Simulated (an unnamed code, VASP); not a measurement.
# Cross-check of Ba2YOsO6 between VASP and the unnamed code

Wanted: the spread between two codes on one cell, functional and k mesh. The cell is taken from a series of runs on this material, whose earlier steps may have relaxed, scaled, displaced or heated it; both programs get it as it stands.

Calculated with the unnamed code; plane waves, with VASP 6.6.1 beside it; PBEsol.

### Step 1. Starting point

It takes space group Fm-3m (No. 225, cubic). Conventional cell: a = 8.354 Å, b = 8.354 Å, c = 8.354 Å, α = 90.00°, β = 90.00°, γ = 90.00°. Nearest to Ba lie 12 O at 2.96 Å. Nearest to Y lie 6 O at 2.21 Å. Nearest to Os lie 6 O at 1.96 Å. O has 1 Os at 1.96 Å and 1 Y at 2.21 Å and 4 Ba at 2.96 Å nearest. Farther neighbours and most contacts between anions are not listed.

### Step 2. The unnamed code: relaxation of cell and atoms, PBEsol

The unnamed code runs on its default PAW (the set named soft_2) files.

The relaxed volume is the usual yardstick between codes: in a stiff, nearly cubic crystal its relative difference is about their pressure difference at one cell divided by the bulk modulus.

Contents of input.yaml:

```yaml
crystal:
  lattice:
    - [0.0, 4.17705, 4.17705]
    - [4.17705, 0.0, 4.17705]
    - [4.17705, 4.17705, 0.0]
  atoms:
    - { symbol: Ba, position: [0.75, 0.75, 0.75] }
    - { symbol: Ba, position: [0.25, 0.25, 0.25] }
    - { symbol: "Y", position: [0.5, 0.5, 0.5] }
    - { symbol: Os, position: [0.0, 0.0, 0.0], spin: 1.0 }
    - { symbol: O, position: [0.765022, 0.765022, 0.234978] }
    - { symbol: O, position: [0.234978, 0.765022, 0.234978] }
    - { symbol: O, position: [0.765022, 0.234978, 0.234978] }
    - { symbol: O, position: [0.234978, 0.234978, 0.765022] }
    - { symbol: O, position: [0.765022, 0.234978, 0.765022] }
    - { symbol: O, position: [0.234978, 0.765022, 0.765022] }
kpoints:
  mp_grid: { grid: [6, 6, 6] }
hamiltonian:
  xc: pbesol
scf:
  occupations: { method: gaussian, width: 0.1 }
output:
  forces: true
  stress: true
  eigenvalues: true
  populations: true
magnetization:
  spin_polarized: true
relax:
  adjacent_minimum: "off"
  f_tol: 0.005
  max_steps: 60
  cell: { stress_tol: 0.03 }
```

Launch:

```sh
$ dft run input.yaml --threads 8 --pin off --max-ram 16384MiB --backend cpu --events-out ev --progress --plain --runs-dir out
```

Numbers of over 12 decimals in the logs are rounded to 6 here.

Output:

```text
Engine: dft, aarch64-unknown-linux-gnu
Pseudopotentials: kind: paw
Pseudopotential: Ba, paw, valence charge 10, recommended cutoff 420 eV (normal), Ba.paw
Pseudopotential: Y, paw, valence charge 11, recommended cutoff 420 eV (normal), Y.paw
Pseudopotential: Os, paw, valence charge 16, recommended cutoff 420 eV (normal), Os.paw
Pseudopotential: O, paw, valence charge 6, recommended cutoff 420 eV (normal), O.paw
Functional definition: PBEsol
  exchange = pbesol_x
  correlation = pbesol_c
Crystal: 10 atoms, lattice volume = 145.760 Å³
Basis set: ecut = 420 eV, 2741 PW (Γ), exchange–correlation on 80×80×80 points (8 copies of the dense FFT grid, shifted against one another)
Bands: 52, of which v1, the nominal top of the filled ones, is band 42 counted from 1 (41 counted from 0)
Symmetry: 48 space group operations
Space group: Fm-3m (ITA 225), of the structure as read, at distance tolerance 5.3e-5 Å
Magnetic group: BNS 225.116 (UNI 1618), of the structure as read, at distance tolerance 5.3e-5 Å
k-points: 16 of 216
Non-local potential: Ba, projectors of the file, l = 0: 3, l = 1: 2, l = 2: 2, l = 3: 2
Non-local potential: Y, projectors of the file, l = 0: 3, l = 1: 2, l = 2: 2, l = 3: 1
Non-local potential: Os, projectors of the file, l = 0: 3, l = 1: 2, l = 2: 2, l = 3: 1
Non-local potential: O, projectors of the file, l = 0: 2, l = 1: 2, l = 2: 1
PAW form: soft (Blöchl's): semilocal exchange-correlation on the pseudo side does not see the compensation charge
PAW frozen core: Ba, regenerated for the run's functional, and the local potential with it (the file was generated under x = pbe(κ = 0.804, μ = 0.219515), c = pbe(β = 0.066725))
PAW frozen core: Y, regenerated for the run's functional, and the local potential with it (the file was generated under x = pbe(κ = 0.804, μ = 0.219515), c = pbe(β = 0.066725))
PAW frozen core: Os, regenerated for the run's functional, and the local potential with it (the file was generated under x = pbe(κ = 0.804, μ = 0.219515), c = pbe(β = 0.066725))
PAW frozen core: O, regenerated for the run's functional, and the local potential with it (the file was generated under x = pbe(κ = 0.804, μ = 0.219515), c = pbe(β = 0.066725))
PAW one-centre angular grid: Ba, 194 points (default); XC on 64 Gauss nodes
PAW one-centre angular grid: Y, 590 points (default); XC on 64 Gauss nodes
PAW one-centre angular grid: Os, 590 points (default); XC on 64 Gauss nodes
PAW one-centre angular grid: O, 110 points (default); XC on 64 Gauss nodes
Initial density: superposition of atomic densities (chi_scale 0.1, normalization cell, long waves kept (reshape's long-wave potential 0.01 eV rms))
Starting moments: Σ|m| = 1 μB on 1 of 10 sites
Initial wavefunctions: pseudopotential atomic-orbital guess
Functional: x = pbesol(κ = 0.804, μ = 0.123457), c = pbesol(β = 0.046)
SCF iter   1: F=—  HF=-30151.459378 eV  |F-HF|=—  |Δ(HF+E_count)|=         —  Δρ=4.51e-2 (↑4.51e-2 ↓4.36e-2)  dr2=2.69e1  dr2_m=3.62e-2  M=1.116 μB ∫|m|=1.138 μB  β_m=0.30  ethr=3.10e-3  ⟨swp⟩=11.8  Hψ=8223  notcnv=0
Mixer restart at iter 1: flushing history
preconditioner: auto → Kerker (q_TF=auto, 2.484 Å⁻¹)  [metal: Δε(μ)=0.006 eV  Ē_g=13.008 eV  σ=0.100 eV  W_gap=0.04  n_scr=26 (ndim 8)  ℏωp=25.5 eV  f_vac=0.000  D(μ)=4.11/eV (n_scr^D=26)]
spin=Collinear: Kerker preconditioning applied to the charge; magnetization (m = ρ↑ − ρ↓) channel mixes plain (no charge-response kernel on spin).
SCF iter   2: F=—  HF=-30149.164724 eV  |F-HF|=—  |Δ(HF+E_count)|=    2.29e0  Δρ=2.70e-2 (↑2.70e-2 ↓2.70e-2)  dr2=1.20e1  dr2_m=2.65e-2  M=1.216 μB ∫|m|=1.237 μB  β_m=0.55  ethr=3.10e-3  ⟨swp⟩=3.2  Hψ=2926  notcnv=0  defer=109
SCF iter   3: F=—  HF=-30146.587083 eV  |F-HF|=—  |Δ(HF+E_count)|=    2.58e0  Δρ=9.49e-3 (↑9.49e-3 ↓9.47e-3)  dr2=8.71e-1  dr2_m=1.54e-2  M=1.477 μB ∫|m|=1.489 μB  β_m=0.58  ethr=3.10e-3  ⟨swp⟩=7.1  Hψ=5810  notcnv=0  defer=101
SCF iter   4: F=—  HF=-30146.625230 eV  |F-HF|=—  |Δ(HF+E_count)|=   3.81e-2  Δρ=6.27e-3 (↑6.27e-3 ↓3.61e-3)  dr2=1.40e-1  dr2_m=9.25e-3  M=1.637 μB ∫|m|=1.654 μB  β_m=0.79  ethr=1.05e-3  ⟨swp⟩=5.3  Hψ=3795  notcnv=0  defer=88
SCF iter   5: F=—  HF=-30146.771573 eV  |F-HF|=—  |Δ(HF+E_count)|=         —  Δρ=8.01e-3 (↑8.01e-3 ↓6.74e-3)  dr2=1.89e-2  dr2_m=6.97e-2  M=2.294 μB ∫|m|=2.320 μB  β_m=0.79  ethr=1.68e-4  ⟨swp⟩=2.8  Hψ=3309  notcnv=0  defer=87
Mixer restart at iter 5: flushing history
SCF iter   6: F=—  HF=-30146.767499 eV  |F-HF|=—  |Δ(HF+E_count)|=         —  Δρ=4.32e-3 (↑4.32e-3 ↓4.23e-3)  dr2=3.38e-3  dr2_m=2.38e-2  M=2.504 μB ∫|m|=2.539 μB  β_m=0.79  ethr=2.28e-5  ⟨swp⟩=2.4  Hψ=3175  notcnv=0  defer=87
Mixer restart at iter 6: flushing history
[...]
relax step   6: F+E_penalty+E_count = -30146.77920719 eV  Δ(F+E_penalty+E_count) = -2.864e-4 eV  max|allowed force component| = 2.501e-4 eV/Å  Δτ_max = 0.0000 Å  P = -0.001 GPa  Ω = 143.740 Å³  energy of the carried Pulay correction = +2.644e-4 eV  (8 SCF iters, dr2 threshold 1.91e-8 eV, accepted)
iter 1 solved again at ethr=2.99e-7 eV; its pass at ethr=3.10e-3 eV (dr2=2.48e-4 eV) is discarded
SCF iter   1: F=—  HF=-30146.779062 eV  |F-HF|=—  |Δ(HF+E_count)|=         —  Δρ=1.88e-6 (↑1.88e-6 ↓1.49e-6)  dr2=3.77e-9  dr2_m=1.13e-9  M=2.626 μB ∫|m|=2.674 μB  β_m=0.65  ethr=2.99e-7  ⟨swp⟩=3.9  Hψ=11665  notcnv=0
eigensolver tolerance schedule: the retry pair's looser diagonalisation over-reported the residual by 65893.44 of it (diagonalisation noise at an unbounded share of the residual, at the tolerance the schedule requests for it); recorded, not acted on — ethr = c·dr2/N_el stays at c = 1.0e-1
spin=Collinear: Kerker preconditioning applied to the charge; magnetization (m = ρ↑ − ρ↓) channel mixes plain (no charge-response kernel on spin).
SCF iter   2: F=—  HF=-30146.779063 eV  |F-HF|=—  |Δ(HF+E_count)|=   2.33e-7  Δρ=6.14e-7 (↑6.02e-7 ↓6.14e-7)  dr2=1.11e-9  dr2_m=1.97e-11  M=2.626 μB ∫|m|=2.674 μB  β_m=0.43  ethr=4.54e-12  ⟨swp⟩=4.4  Hψ=4539  notcnv=0
SCF iter   3: F=—  HF=-30146.779063 eV  |F-HF|=—  |Δ(HF+E_count)|=   2.70e-9  Δρ=3.62e-7 (↑3.62e-7 ↓3.60e-7)  dr2=2.46e-10  dr2_m=7.77e-12  M=2.626 μB ∫|m|=2.674 μB  β_m=0.72  ethr=1.33e-12  ⟨swp⟩=2.0  Hψ=2551  notcnv=0
SCF iter   4: F=—  HF=-30146.779063 eV  |F-HF|=—  |Δ(HF+E_count)|=   1.80e-9  Δρ=1.96e-7 (↑1.46e-7 ↓1.96e-7)  dr2=6.69e-11  dr2_m=2.59e-11  M=2.626 μB ∫|m|=2.674 μB  β_m=0.86  ethr=1.00e-12  ⟨swp⟩=2.0  Hψ=2374  notcnv=0
SCF iter   5: F=—  HF=-30146.779063 eV  |F-HF|=—  |Δ(HF+E_count)|=  5.82e-11  Δρ=9.27e-8 (↑8.46e-8 ↓9.27e-8)  dr2=5.10e-12  dr2_m=8.92e-12  M=2.626 μB ∫|m|=2.674 μB  β_m=0.93  ethr=1.00e-12  ⟨swp⟩=1.6  Hψ=2015  notcnv=0
SCF iter   6: F=-30146.779063 eV  HF=-30146.779063 eV  |F-HF|=1.09e-11  |Δ(HF+E_count)|=    0.00e0  Δρ=2.05e-8 (↑2.05e-8 ↓1.74e-8)  dr2=1.13e-12  dr2_m=1.53e-13  M=2.626 μB ∫|m|=2.674 μB  ethr=1.00e-12  ⟨swp⟩=7.5  Hψ=6792  notcnv=0
SCF 7 converged in 6 iterations: F = -30146.779063 eV  dr2 = 1.13e-12
relax step   7: F+E_penalty+E_count = -30146.77906265 eV  Δ(F+E_penalty+E_count) = +1.445e-4 eV  max|allowed force component| = 2.626e-4 eV/Å  Δτ_max = 0.0000 Å  P = -0.002 GPa  Ω = 143.740 Å³  stress off target by 2.35e-3 GPa  SCF on the basis re-selected at this cell (its energy is not comparable with the rows above)  (6 SCF iters)
basis re-selected at this cell: Δ(F+E_penalty+E_count) = +1.445e-4 eV, ΔP = -0.001 GPa vs the last step (what re-selecting the basis moved, of the pressure what is left beyond the Pulay correction that the steps carried, after the strain that the cell walked since its last selection, with what the two solves' SCF thresholds leave and, on support functions, any second-order correction that the steps lacked; it is no m [...]
SCF converged after 6 iterations
Magnetization: 2.6257 μB (42.8128 up, 40.1872 down)
Absolute magnetization: 2.6785 μB (∫|ρ↑−ρ↓|, with the PAW one-centre terms)
Spin contamination: 0.0067 ħ² per cell (⟨S²⟩ above its minimum at these occupations)
Per-site moments (μB) at R_I (Å): [(0.015020, 1.213788), (0.015020, 1.213788), (0.00903976, 0.908564), (1.113234, 0.806473), (0.100770, 0.806473), (0.100770, 0.806473), (0.100770, 0.806473), (0.100770, 0.806473), (0.100770, 0.806473), (0.100770, 0.806473)]
Free energy (F): -30146.779063 eV
Harris-Foulkes:  -30146.779063 eV  (|F-HF|=1.09e-11)
Internal energy: -30146.760561 eV  (E = F + TS)
E sigma→0 (E₀):  -30146.769812 eV
Entropy (-TS):   -0.018502 eV (-1.850 meV/atom)
Fermi energy:    12.054432 eV
--- Per-component energies (eV) ---
  E_band       = -296.266534
  E_kinetic    = 2256.222675
  E_local      = -4772.266132  (includes V_loc(G=0)·N_el)
  E_nonlocal   = 459.607932
  E_hartree    = 1816.450987
  E_xc         = -1211.943928
  E_vxc        = -1319.679690  (∫ρ·V_xc dr)
  E_paw        = -22847.251957  (= ΣΔE_a)
  E_vpaw       = -553.067788  (= ΣTr[D̂ρ^β])
  E_aug_tail   = 0.014528  (compensation charges beyond the density's cutoff)
  E_ewald      = -5848.505965
  E_core_change = 0.911299  (= ΣΔE_core)
  E_smearing   = -0.018502  (= −TS)
  E_closure    = 0.000000  (closes the sum)
  Σ components = -30146.779063   (vs F -30146.779063, Δ=0.00e0)
--- Forces (eV/Å), atoms counted from 1 ---
  atom   1  Ba    -0.00000000    -0.00000000    -0.00000000
  atom   2  Ba     0.00000000     0.00000000     0.00000000
  atom   3  Y      0.00000000    -0.00000000     0.00000000
  atom   4  Os    -0.00000000     0.00000000     0.00000000
  atom   5  O      0.00000000     0.00000000    -0.00026263
  atom   6  O     -0.00000000     0.00026263    -0.00000000
  atom   7  O      0.00026263     0.00000000     0.00000000
  atom   8  O     -0.00000000    -0.00000000     0.00026263
  atom   9  O      0.00000000    -0.00026263     0.00000000
  atom  10  O     -0.00026263    -0.00000000    -0.00000000
  max |Σ_I F_I| component: 5.82e-18 eV/Å
--- Stress (GPa, compression-positive) ---
       -0.002346      -0.000000      -0.000000
       -0.000000      -0.002346       0.000000
       -0.000000      -0.000000      -0.002346
  P = ⅓ Tr σ = -0.0023 GPa (-0.023 kbar)
--- Band table (eV; the first three rows and the last of 32) ---
  k-point 0 ↑: bands = [... 38 lower, 9.9118, 9.9118, 11.1270, 11.1270, 11.1270, 14.7140, 14.7140, 15.5589, ... 6 higher]
  k-point 1 ↑: bands = [... 38 lower, 9.7692, 9.8399, 11.2304, 11.3250, 11.3250, 15.0476, 15.0476, 15.8199, ... 6 higher]
  k-point 2 ↑: bands = [... 38 lower, 9.4935, 9.6585, 11.4538, 11.6283, 11.6283, 15.7527, 15.7527, 16.1253, ... 6 higher]
  k-point 15 ↓: bands = [... 38 lower, 9.4106, 9.9461, 12.2064, 12.8802, 13.1541, 15.9840, 16.4824, 16.6802, ... 6 higher]
--- Relaxed structure (5 steps of the walk, 5 accepted, 2 SCFs on fresh bases) ---
  F+E_penalty+E_count = -30146.77906265 eV   max|allowed force component| = 2.626e-4 eV/Å   (the final SCF, on the basis selected at the relaxed cell)
  cell:  # Å, volume = 143.7404 Å³
    - [0, 4.157666, 4.157666]
    - [4.157666, 0, 4.157666]
    - [4.157666, 4.157666, 0]
  atoms:
    - { symbol: Ba, position: [0.75, 0.75, 0.75] }
    - { symbol: Ba, position: [0.25, 0.25, 0.25] }
    - { symbol: Y, position: [0.5, 0.5, 0.5] }
    - { symbol: Os, position: [0, 0, 0] }
    - { symbol: O, position: [0.764882, 0.764882, 0.235118] }
    - { symbol: O, position: [0.235118, 0.764882, 0.235118] }
    - { symbol: O, position: [0.764882, 0.235118, 0.235118] }
    - { symbol: O, position: [0.235118, 0.235118, 0.764882] }
    - { symbol: O, position: [0.764882, 0.235118, 0.764882] }
    - { symbol: O, position: [0.235118, 0.764882, 0.764882] }
--- Löwdin populations: 10 sites ---
  site symbol       q [e]    m [muB]
     0     Ba      8.1977     0.0136
     1     Ba      8.1977     0.0136
     2      Y     10.3321     0.0639
     3     Os     14.3524     1.6693
     4      O      6.8502     0.1318
     5      O      6.8502     0.1318
     6      O      6.8502     0.1318
     7      O      6.8502     0.1318
     8      O      6.8502     0.1318
     9      O      6.8502     0.1318
  spilling = 0.009864 (of n_electrons = 83.000000)
```

Run time: 20 s. Hardware: 8 threads of Arm Neoverse V2, shared host; peak memory 0.85 GiB.

The column dr2 measures how far the density is from self-consistency, as an energy; F and HF (Harris–Foulkes) agree once it is small.

(Part 1 of 2 ends here.)

[Lines on the potential files, build, host, timing and source positions are cut from VASP's logs without a mark.]

[Logs are printed without paths, hosts, clocks, repeated set-up lines and the standing remarks that a program may print on its own settings, such as how far it seeks lower states.]

[Hosts, paths, dates, database ids (printed as entryN), source tags and the programs' standing remarks are cut or masked in the printed files.]

[VASP runs that did not converge can be left out without a line of their own.]
